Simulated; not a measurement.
**Stress against strain in YAs**

```yaml
crystal:
  lattice:
    - [0.00000, 2.89300, 2.89300]
    - [2.89300, 0.00000, 2.89300]
    - [2.89300, 2.89300, 0.00000]
  atoms:
    - { symbol: Y, position: [0.00000, 0.00000, 0.00000] }
    - { symbol: As, position: [0.50000, 0.50000, 0.50000] }
```

Atom numbers follow the list: Y1, As2.

The cell is COD entry 9008767, as deposited and not checked against the literature; nothing was relaxed.

Computed with an electronic-structure code, DFT, PBEsol, all-electron LAPW, scalar-relativistic.

The runs use a Γ-centred 12×12×12 k mesh, Fermi–Dirac smearing of 0.05 eV, basis error target 0.25 meV/atom, no spin polarisation.

The strain is applied along the Cartesian axes of the cell as listed (γ is the engineering shear, twice εxy = εyz = εzx). Fractional coordinates are held (clamped ions).

σ is the change of stress from the unstrained cell, whose pressure is -1.56 GPa (positive in compression); in σ tension is positive, so slopes are stress–strain coefficients at that pressure. In a metal the k mesh adds noise.

Only quantities that a quadratic follows smoothly over the whole series are listed; rougher ones are left out.

| γ | σxy (GPa) |
| --- | --- |
| -0.0200 | -0.76 |
| -0.0100 | -0.38 |
| 0.0000 | 0.00 |
| 0.0200 | 0.81 |

Task: Fit the series and read off the stiffness at zero strain.

Result: Least-squares fits y = p0 + p1 x + p2 x² to the rows give σxy (GPa): p1 = 39.2, p2 = 57. So C44 (clamped ions) = 39 GPa.

Task: One run, at γ = 0.0100, is withheld. Predict its row.

Result: The fits give 0.40; the run gave 0.39.

Time and hardware: 5 timed runs behind this (inputs of 2 atoms) took 41 to 72 s of wall time each (median 59 s), on one thread of Arm Neoverse V1. Launch command: `dft run input.yaml --threads 1 --pin off --max-ram 3072MiB --backend cpu --events-out ev --progress --plain --runs-dir out`. The hosts were shared, and the program was a development build.
